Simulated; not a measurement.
Input and command of a plane-wave DFT calculation:

```yaml
crystal:
  lattice:
    - [7.8480514216, 0.0, 0.0]
    - [-3.9240257108, 6.7966119013, 0.0]
    - [0.0, 0.0, 4.9134776511]
  atoms:
    - { symbol: Te, position: [0.0, 0.5, 0.273336261] }
    - { symbol: Te, position: [0.0, 0.0, 0.273336261] }
    - { symbol: Te, position: [0.5, 0.5, 0.273336261] }
    - { symbol: Te, position: [0.5, 0.0, 0.273336261] }
    - { symbol: Pt, position: [0.1666666667, 0.3333333333, 0.9907170159] }
    - { symbol: Pt, position: [0.1666666667, 0.8333333333, 0.9907170159] }
    - { symbol: Pt, position: [0.6666666667, 0.3333333333, 0.9907170159] }
    - { symbol: Pt, position: [0.6666666667, 0.8333333333, 0.9907170159] }
    - { symbol: Se, position: [0.3333333333, 0.1666666667, 0.7359457231] }
    - { symbol: Se, position: [0.3333333333, 0.6666666667, 0.7359457231] }
    - { symbol: Se, position: [0.8333333333, 0.1666666667, 0.7359457231] }
    - { symbol: Se, position: [0.8333333333, 0.6666666667, 0.7359457231] }
    - { symbol: H, position: [0.0, 0.0, 0.7777777778] }
basis:
  ecutwfc: 420
kpoints:
  mp_grid: { grid: [3, 3, 4] }
hamiltonian:
  xc: pbe
  dispersion: d3bj
scf:
  occupations: { method: gaussian, width: 0.1 }
output:
  forces: true
  stress: true
  eigenvalues: true
relax:
  adjacent_minimum: "off"
  f_tol: 0.0325
  max_steps: 70
  cell: { stress_tol: 0.24 }
```

```bash
dft run input.yaml --threads 2 --pin off --max-ram 5120MiB --backend cpu --events-out ev --progress --plain --runs-dir out
```

Processor: AMD EPYC 9R14 (Zen 4), 2 threads, on a host shared with other jobs.

Question: How long does it run, and how much memory does it take?

Answer: About 93 s on 2 threads of AMD EPYC 9R14 (Zen 4), on a shared host, peak memory 0.91 GiB. It solves 121 bands at 10 k points (the mesh reduced by symmetry) with about 5303 plane waves (on the last cell), in 59 SCF iterations over 9 ionic steps.
